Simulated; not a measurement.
# SnP: strong compression

One table from this session's results is given with a row withheld; the runs are named, their logs left out.

Program: an electronic-structure code. Level of theory: DFT, PBE, PAW with the program's default frozen-core files, scalar-relativistic. These are calculated values, not measurements.

1 further run of the same task is left out (set aside as unsound or not needed).

## The structure to begin with

It takes space group I4mm (No. 107, tetragonal). Conventional cell: a = 3.841 Å, b = 3.841 Å, c = 6.070 Å, α = 90.00°, β = 90.00°, γ = 90.00°. Sn (site symmetry 4mm) is surrounded by 5 P at 2.61 to 2.75 Å. Around P (site symmetry 4mm) lie 5 Sn at 2.61 to 2.75 Å.

Structure file:

```
CELL_PARAMETERS angstrom
-1.92034 1.92034 3.03504
1.92034 -1.92034 3.03504
1.92034 1.92034 -3.03504
ATOMIC_POSITIONS crystal
Sn 0.00061 0.00061 0.00000
P 0.57139 0.57139 0.00000
```

Whether this phase is the stable one at these pressures isn't tested.

Atoms are numbered in the order of the input: Sn1, P2.

The first run:

input.yaml reads:

```yaml
crystal:
  lattice:
    - [-1.9203422812, 1.9203422812, 3.0350411077]
    - [1.9203422812, -1.9203422812, 3.0350411077]
    - [1.9203422812, 1.9203422812, -3.0350411077]
  atoms:
    - { symbol: Sn, position: [0.0006089, 0.0006089, 0.0] }
    - { symbol: P, position: [0.5713921, 0.5713921, 0.0] }
kpoints:
  mp_grid: { grid: [13, 13, 13] }
scf:
  occupations: { method: fermi_dirac, width: 0.05 }
hamiltonian:
  xc: pbe
  pseudopotentials: { kind: paw }
output:
  forces: true
  stress: true
  write_density: true
  write_potential: true
  elf: true
  volumetric_format: npy
relax:
  f_tol: 0.01
  max_steps: 30
  cell: { stress_tol: 0.05, fix: [volume] }
```

Command:

```
dft run input.yaml --threads 1 --pin off --max-ram 2048MiB --backend cpu --events-out ev --progress --plain --runs-dir out
```

Steps of the session up to this table: Shape and atoms relaxed at the given volume, PAW; Volume scaled by 1, PAW; Shape and atoms relaxed at 0.8 of the volume, PAW; Volume scaled by 0.8, PAW; Shape and atoms relaxed at 0.6 of the volume, PAW; Volume scaled by 0.6, PAW; Shape and atoms relaxed at 0.55 of the volume, PAW; Volume scaled by 0.55, PAW.

One table of the session follows, with a row left open; its other results are not shown here.

```
method  volume over the first  volume (Å³/atom)  pressure (GPa)
   PAW                      1            22.385            0.88
   PAW                    0.8            17.908           23.36
   PAW                    0.6            13.431          111.19
   PAW                   0.55                 ?               ?
```

**Question.** Estimate the row for PAW, 0.55.

As computed: volume (Å³/atom): 12.312; pressure (GPa): 159.01. In the column «volume (Å³/atom)» it is the lowest.

Caveats from the session: A fit over so wide a range leans to the high pressures, so B₀ can be off by several per cent. Warnings in the runs' records: gradients without spin orbit, structure snapped to symmetry.

Timing: 8 timed runs behind this (inputs of 2 atoms) took 5.8 to 32 s of wall time each (median 17 s), on one thread of Intel Xeon Platinum 8488C (Sapphire Rapids). The hosts were shared, and the program was a development build.
